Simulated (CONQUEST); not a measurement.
CdSe (Cadmoselite):

```
CELL_PARAMETERS angstrom
4.30000 0.00000 0.00000
0.00000 7.02000 0.00000
0.00000 0.00000 7.44782
ATOMIC_POSITIONS crystal
Cd 0.00000 0.50000 0.33333
Cd 0.50000 0.50000 0.83333
Cd 0.00000 0.00000 0.66667
Cd 0.50000 0.00000 0.16667
Se 0.00000 0.88500 0.33333
Se 0.50000 0.88500 0.83333
Se 0.00000 0.38500 0.66667
Se 0.50000 0.38500 0.16667
```

| Quantity | Value |
| --- | --- |
| Program | CONQUEST 1.3 |
| Task | single point |
| Functional | PBE |
| Potentials or basis | PseudoDojo NC PBE, DZ, grid cutoff 120 Ha |
| k mesh | 6 × 4 × 4 |
| Occupations | fermi-dirac, width 0.05 eV |
| Spin | no spin polarisation |

On this cell: pressure 4.4 GPa; largest force 0.325 eV/Å; band gap on the k mesh 0.61 eV.

The same run follows on a disturbed copy (atoms moved at random, drawn with an rms of 0.05 Å):

```
Cd Se
1.0
     4.30000    0.00000    0.00000
     0.00000    7.02000    0.00000
     0.00000    0.00000    7.44782
Cd Se
4 4
Direct
  0.49778 0.50014 0.83364
  0.99778 0.50014 0.33364
  0.01038 0.00047 0.66954
  0.51038 0.00047 0.16954
  0.49039 0.87992 0.83707
  0.99039 0.87992 0.33707
  0.49866 0.38410 0.16364
  0.99866 0.38410 0.66364
```

Question: What changes?

Answer: The energy moves by +4.6 meV/atom; pressure 4.4 GPa; largest force 0.627 eV/Å; band gap on the k mesh 0.58 eV.

Forces on the atoms (eV/Å):
```
Cd   0.026  0.188 -0.182
Cd   0.026  0.188 -0.182
Cd  -0.569  0.262 -0.031
Cd  -0.569  0.262 -0.031
Se   0.577 -0.084 -0.016
Se   0.577 -0.084 -0.016
Se  -0.037 -0.362  0.225
Se  -0.037 -0.362  0.225
```

Stress tensor (GPa, compression positive):
```
 4.79 -0.62  1.11
-0.62  2.85 -0.25
 1.11 -0.25  5.63
```

Caveats: the atomic basis is small; the basis of atomic orbitals isn't converged, which shifts pressures, moduli and gaps; the box holds several primitive cells, so bands are folded and the points are those of the box's own zone (some runs).

A k mesh can miss the band edges.

Run times: of two timed runs behind this (PBE single point), the shorter needed 37 s of wall time and the longer 39 s, on one thread of Intel Xeon Platinum 8488C (Sapphire Rapids). Launch command: `Conquest`. The hosts were shared with other jobs, which can slow a run.
